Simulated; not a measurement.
EuMg2Bi2:

```
Bi Eu Mg
1.0
     4.77160    0.00000    0.00000
    -2.38580    4.13233    0.00000
     0.00000    0.00000    7.83650
Bi Eu Mg
2 1 2
Direct
  0.33333 0.66667 0.75008
  0.66667 0.33333 0.24992
  0.00000 0.00000 0.00000
  0.33333 0.66667 0.37240
  0.66667 0.33333 0.62760
```

```yaml
Program: an electronic-structure code
Task: relaxation of cell and atoms
Functional: RPBE
Potentials_or_basis: built-in PAW
Cutoff: "420 eV (not typed: the program's choice for these potentials)"
k_mesh: 7 × 7 × 4
Occupations: fermi-dirac, width 0.05 eV
Spin: collinear spin, ferromagnetic start
Starting_moments: "[0.0, 0.0, 7.0, 0.0, 0.0] μB"
```

At the start: volume 30.90 Å³/atom.

Where does the relaxation end?

It ends after 5 steps and the volume is 33.08 Å³/atom (+7.0 %); space group P-3m1 (No. 164, to 0.05 Å); moment 6.99 μB per cell.

Step by step:
| step | energy change (eV) | largest force (eV/Å) | volume (Å³) |
| --- | --- | --- | --- |
| 1 | 0.0000 | 0.1658 | 154.52 |
| 2 | -0.0780 | 0.1008 | 165.95 |
| 3 | -0.0810 | 0.0247 | 165.62 |
| 4 | -0.0813 | 0.0027 | 165.38 |
| 5 | -0.0834 | 0.0028 | 165.38 |

Final structure:
```
CELL_PARAMETERS angstrom
4.89277 0.00000 0.00000
-2.44639 4.23726 0.00000
0.00000 0.00000 7.97699
ATOMIC_POSITIONS crystal
Bi 0.33333 0.66667 0.75123
Bi 0.66667 0.33333 0.24877
Eu 0.00000 0.00000 0.00000
Mg 0.33333 0.66667 0.37225
Mg 0.66667 0.33333 0.62775
```

Caveat: the plane-wave basis is chosen anew once the cell has moved, so the energies of steps on either side of that aren't comparable; without U or exact exchange the f levels are misplaced, which can close gaps and shift moments and volumes; the PAW data sets come from PBE, with cores solved anew for the run's functional, which leaves a small shift of forces and pressure.

Cost: the RPBE cell relaxation behind this (5 atoms in its input) needed 38 s (wall time) on 2 threads of Intel Xeon 6975P-C (Granite Rapids), with a peak memory of 0.75 GiB. Command: `dft run input.yaml --threads 2 --pin off --max-ram 5632MiB --backend cpu --events-out ev --progress --plain --runs-dir out`. The host was shared, so the time is rough. The program was a development build.
